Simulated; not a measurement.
# Calculated gradients around a point defect for LiH with Cl replacing H

Defect: Cl replacing H, neutral cell, 54 atoms; a supercell of LiH (rock salt type, Fm-3m) built from a Materials Project structure (computed, not necessarily an observed phase), with the ions relaxed around the defect (PBE).

```
CELL_PARAMETERS angstrom
0.00000 6.02586 6.02586
6.02586 0.00000 6.02586
6.02586 6.02586 0.00000
ATOMIC_POSITIONS crystal
Li 0.99967 0.99967 0.99967
Li 0.98270 0.98270 0.35063
Li 0.99967 0.99967 0.66764
Li 0.98270 0.35063 0.98270
Li 0.98270 0.35063 0.35063
Li 0.00157 0.33176 0.66667
Li 0.99967 0.66764 0.99967
Li 0.00157 0.66667 0.33176
Li 0.00157 0.66667 0.66667
Li 0.35063 0.98270 0.98270
Li 0.35063 0.98270 0.35063
Li 0.33176 0.00157 0.66667
Li 0.35063 0.35063 0.98270
Li 0.33366 0.33366 0.33366
Li 0.33366 0.33366 0.66569
Li 0.33176 0.66667 0.00157
Li 0.33366 0.66569 0.33366
Li 0.33176 0.66667 0.66667
Li 0.66764 0.99967 0.99967
Li 0.66667 0.00157 0.33176
Li 0.66667 0.00157 0.66667
Li 0.66667 0.33176 0.00157
Li 0.66569 0.33366 0.33366
Li 0.66667 0.33176 0.66667
Li 0.66667 0.66667 0.00157
Li 0.66667 0.66667 0.33176
Li 0.66667 0.66667 0.66667
Cl 0.16667 0.16667 0.16667
H 0.16667 0.16667 0.50736
H 0.16667 0.16667 0.82598
H 0.16667 0.50736 0.16667
H 0.16578 0.50030 0.50030
H 0.16667 0.50736 0.82598
H 0.16667 0.82598 0.16667
H 0.16667 0.82598 0.50736
H 0.16756 0.83304 0.83304
H 0.50736 0.16667 0.16667
H 0.50030 0.16578 0.50030
H 0.50736 0.16667 0.82598
H 0.50030 0.50030 0.16578
H 0.50030 0.50030 0.50030
H 0.50400 0.50400 0.82933
H 0.50736 0.82598 0.16667
H 0.50400 0.82933 0.50400
H 0.50400 0.82933 0.82933
H 0.82598 0.16667 0.16667
H 0.82598 0.16667 0.50736
H 0.83304 0.16756 0.83304
H 0.82598 0.50736 0.16667
H 0.82933 0.50400 0.50400
H 0.82933 0.50400 0.82933
H 0.83304 0.83304 0.16756
H 0.82933 0.82933 0.50400
H 0.83304 0.83304 0.83304
```

Sites (sets of like atoms) are named by element and the number of their first atom in this list.

The defect sits at fractional position (0.1667, 0.1667, 0.1667).

Computed with an electronic-structure code: DFT, PBE, plane waves and PAW, scalar-relativistic, 420 eV cutoff, Γ-centred 3×3×3 k-points, Fermi–Dirac smearing 0.01 eV.

V_zz is the principal component of the electric field gradient with the largest magnitude, η = (V_xx − V_yy)/V_zz and C_Q = eQV_zz/h.

Moments used: Q(35Cl) = -81.12 mb; Q(7Li) = -40.10 mb; Q(2H) = 2.858 mb.

(1) List the sites by distance from the defect with their parameters.

Results:

(1) The run is not spin-polarised.

| site | atoms alike | distance (Å) | to the next image (Å) | V_zz (10²¹ V/m²) | η | C_Q (MHz) |
| --- | --- | --- | --- | --- | --- | --- |
| Cl | 1 | 0.00 | 8.52 | 0.00 | – | 0 |
| Li2 | 6 | 2.22 | 7.13 | -0.039 | 0.00 | 0.038 |
| H29 | 12 | 2.90 | 5.62 | 0.034 | 0.41 | 0.002 |
| Li1 | 8 | 3.49 | 6.02 | 0.018 | 0.00 | -0.018 |
| H42 | 6 | 4.07 | 6.34 | 0.12 | 0.00 | 0.008 |
| Li6 | 12 | 4.49 | 4.49 | 0.024 | 0.93 | -0.023 |
| H32 | 8 | 4.92 | 4.92 | <0.005 | – | ≈0 |
| Li27 | 1 | 6.03 | 6.03 | 0.00 | – | 0 |

In the pure host every site is cubic and has no gradient, so all of these come from the defect and its images; values under about 0.05 can also be noise of the relaxation.

The impurity has 6 Li at 2.22 Å.

The defect repeats with the cell of 54 atoms, so it feels its images. Li6, H32 and Li27 lie about as near to a second image as to the first, so V_zz and η there (zeros too) aren't those beside a lone defect. The relaxation keeps the site symmetry m-3m of the start, so the impurity can't leave its site; a start off the site could end lower.

The relaxation (4 steps) took 24 s of wall time (24 s of CPU time) and 0.96 GiB at its peak, on 1 thread of AMD EPYC 9R45 (Zen 5) (x86_64; 90 cores open to the job, memory cap 2.5 GiB, no GPU), a shared host with a load of 0.5 a core.
